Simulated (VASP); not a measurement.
Crystal: Ti2CN.

```xyz
4
Lattice="1.5136 0.8739 4.9555 -1.5136 0.8739 4.9555 0.0000 -1.7478 4.9555" Properties=species:S:1:pos:R:3 pbc="T T T"
Ti    0.0000    0.0000    3.7280
Ti    0.0000    0.0000   11.1385
N     0.0000    0.0000    7.4333
C     0.0000    0.0000    0.0000
```

The cell comes from a database or a generator and needn't be the stable form of this composition.

```yaml
Program: VASP 6.6.1
Task: single point
Functional: PBEsol
Potentials_or_basis: VASP PAW PBE potentials, release 64 (Ti_sv, N, C)
Cutoff: 520 eV
k_mesh: 10 × 10 × 10
Occupations: fermi-dirac, width 0.05 eV
Spin: no spin polarisation
```

On this cell: pressure -6.4 GPa; largest force 0.101 eV/Å; band gap on the k mesh none (metal or under the smearing width).

The same run follows on a disturbed copy (atoms moved at random, drawn with an rms of 0.05 Å):

```
Ti N C
1.0
     1.51362    0.87389    4.95553
    -1.51362    0.87389    4.95553
     0.00000   -1.74778    4.95553
Ti N C
2 1 1
Cartesian
  -0.0630 0.0302 3.6883
  0.0139 -0.0318 11.0995
  0.0434 0.0141 7.4355
  -0.0252 -0.0156 0.0646
```

Problem. What does the disturbed cell give?

Solution. The energy (extrapolated to zero smearing) moves by +33.7 meV/atom; pressure -4.7 GPa; largest force 1.631 eV/Å; band gap on the k mesh none (metal or under the smearing width).

Forces on the atoms (eV/Å):
```
Ti   0.655 -0.218  0.716
Ti  -0.167  0.253  0.972
N   -0.748 -0.183 -0.085
C    0.259  0.148 -1.604
```

Stress tensor (GPa, compression positive):
```
-4.31 -0.53 -0.92
-0.53 -5.37  0.99
-0.92  0.99 -4.46
```

Caveats: the PAW data sets were made with another functional, which shifts forces and pressure a little.

Run times: of two timed runs behind this (PBEsol single point; inputs of 4 atoms), the shorter took 2.8 min of wall time and the longer 13 min, on one MPI rank of Intel Xeon 6975P-C (Granite Rapids). Launch command: `mpirun -np 1 vasp_std > vasp.out`. The hosts were shared with other jobs, which can slow a run.
